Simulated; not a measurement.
# TePd, one cell by several methods

```yaml
crystal:
  lattice:
    - [4.12423, 0.00000, 0.00000]
    - [-2.06212, 3.57169, 0.00000]
    - [0.00000, 0.00000, 5.63383]
  atoms:
    - { symbol: Te, position: [0.33333, 0.66667, 0.25000] }
    - { symbol: Te, position: [0.66667, 0.33333, 0.75000] }
    - { symbol: Pd, position: [0.00000, 0.00000, 0.00000] }
    - { symbol: Pd, position: [0.00000, 0.00000, 0.50000] }
```

Atom numbers follow the list: Te1, Te2, Pd3, Pd4.

Conventional cell: a = 4.124 Å, b = 4.124 Å, c = 5.634 Å, α = 90.00°, β = 90.00°, γ = 120.00°. Te (atom 1) has 6 Pd at 2.77 Å as nearest neighbours. Pd (atom 3) is surrounded by 6 Te at 2.77 Å and 2 Pd at 2.82 Å.

The cell is COD entry 9008909, as deposited and not checked against the literature; nothing was relaxed. The listed cell was then made from it by scaling, straining or moving an atom.

Spin polarisation is left out, and whether a magnetic state lies lower isn't shown here.

No spin–orbit coupling, which matters for the heavy atoms here.

All numbers are computed: DFT, PBEsol, PAW with the program's default frozen-core files, scalar-relativistic; DFT, PBEsol, all-electron PAW with datasets made for the crystal, scalar-relativistic; DFT, PBEsol, all-electron LAPW, scalar-relativistic.

For PAW: a Γ-centred 11×11×7 k mesh, Fermi–Dirac smearing of 0.03 eV, cutoff 420 eV, no spin polarisation; the PAW files were made with PBE, and the program remakes their frozen cores for this functional. The crystal-made all-electron datasets (AE datasets) take a cutoff of 260 eV at this cell. LAPW targets a basis error of 1 meV/atom. The runs share mesh, smearing and spin set-up. Plane-wave (PAW) pressures include the program's estimate of the Pulay term.

Stress and pressure are positive in compression.

The change that made this cell: volume scaled by 0.98.

Spin–orbit coupling is left out, which moves gradients at and beside heavy atoms by some per cent and at worst by a factor of two.

In a metal, gradients converge slowly with the k mesh: the values move by tens of per cent from one mesh to another, at times in sign, so only the comparison on one mesh counts.

```csv
quantity,PAW,AE datasets,LAPW
pressure (GPa),1.61,1.60,1.60
stress xx (GPa),2.00,2.00,2.00
stress zz (GPa),0.83,0.81,0.81
largest principal field gradient Vzz at Te1 (10²¹ V/m²),?,?,–
largest principal field gradient Vzz at Pd3 (10²¹ V/m²),-2.70,-2.65,–
```

(1) Fill in "AE datasets" for the row "largest principal field gradient Vzz at Te1 (10²¹ V/m²)".

(2) What belongs in the row "largest principal field gradient Vzz at Te1 (10²¹ V/m²)", column "PAW"?

Answers

(1) 2.77.

(2) 2.56.

Run times: 3 timed runs behind this (inputs of 4 atoms) needed 11 s to 1.7 min of wall time each, on one thread of Arm Neoverse V2. Launch command: `dft run input.yaml --threads 1 --pin off --max-ram 4096MiB --backend cpu --events-out ev --progress --plain --runs-dir out`. The hosts were shared with other jobs. The program was a development build.
